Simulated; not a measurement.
Runs of the program on BeSe. The structure is cubic, space group F-43m (No. 216). Conventional cell: a = 5.070 Å, b = 5.070 Å, c = 5.070 Å, α = 90.00°, β = 90.00°, γ = 90.00°. Se (site symmetry -43m) is surrounded by 4 Be at 2.20 Å. Around Be (site symmetry -43m) lie 4 Se at 2.20 Å.

```tsv
task	level	spin	cell	k mesh	cutoff (eV)	smearing	points for each segment of the path	atoms under strain	gap on the mesh (eV)	pressure (GPa)	relaxed volume (Å³/atom)
relaxation of cell and atoms	PBEsol+D4	off	relaxed	9 × 9 × 9	420	fermi-dirac 0.05 eV	-	-	2.51	0.0	16.57
band structure	PBEsol	SOC, no magnetisation	as given	7 × 7 × 7	420	fermi-dirac 0.05 eV	14	-	2.38	3.0	-
band structure	revPBE	off	as given	9 × 9 × 9	420	fermi-dirac 0.05 eV	14	-	2.69	(a)	-
band structure	r2SCAN	off	as given	9 × 9 × 9	500	fermi-dirac 0.05 eV	14	-	3.09	4.8	-
Born charges and dielectric tensor	LDA	off	as given	9 × 9 × 9	420	fixed	-	-	2.47	-	-
relaxation of cell and atoms	RPBE+D3(BJ)	off	relaxed	9 × 9 × 9	420	fermi-dirac 0.05 eV	-	-	2.51	0.0	15.02
relaxation of cell and atoms	BLYP	off	relaxed	9 × 9 × 9	420	fermi-dirac 0.05 eV	-	-	3.07	0.0	(b)
band structure	BLYP	off	as given	9 × 9 × 9	420	fermi-dirac 0.05 eV	14	-	2.89	8.4	-
relaxation of cell and atoms	RPBE+D4	off	relaxed	9 × 9 × 9	420	fermi-dirac 0.05 eV	-	-	2.75	0.0	16.50
band structure	RPBE	off	as given	9 × 9 × 9	420	fermi-dirac 0.05 eV	14	-	2.72	7.5	-
relaxation of cell and atoms	revPBE	off	relaxed	9 × 9 × 9	420	fermi-dirac 0.05 eV	-	-	2.87	0.0	17.71
elastic constants	LDA	off	as given	7 × 7 × 7	420	fixed	-	clamped	2.53	0.6	-
```

Alike in all rows: potentials or basis built-in PAW.

Q: Estimate the missing entries.

A: (a) 7.1; (b) 18.00.

Caveats: the PAW data sets come from PBE, with cores solved anew for the run's functional, which leaves a small shift of forces and pressure; odd divisions of the mesh miss points on the zone boundary, where band edges often lie, so the gap on the mesh can be too wide (some runs); the plane-wave basis is chosen anew once the cell has moved, so the energies of steps on either side of that aren't comparable (some runs); the k mesh misses the band edges, so the gap on the mesh is wider than the one along the path (some runs); the volume moved by +11 % from the deposited cell, more than functionals usually miss (some runs).

A k mesh can miss the band edges, and rows without SOC leave out spin-orbit coupling on Se.

Runs at the PBE level aren't shown here.

Cost: 12 timed runs behind this (inputs of 2 atoms) took 4.2 to 41 s of wall time each (median 9.5 s), on 2 threads of Intel Xeon at 2.5 GHz (Skylake/Cascade Lake). For example: revPBE band structure, 4.2 s; RPBE band structure, 4.8 s; RPBE+D4 cell relaxation, 7.8 s; LDA elastic-constant run, 9.7 s; BLYP cell relaxation, 12 s; PBEsol band structure with spin-orbit coupling, 15 s. Launch command: `dft run input.yaml --threads 2 --pin off --max-ram 5632MiB --backend cpu --events-out ev --progress --plain --runs-dir out`. Each time covers all that its run computed. The hosts were shared, and the program was a development build.
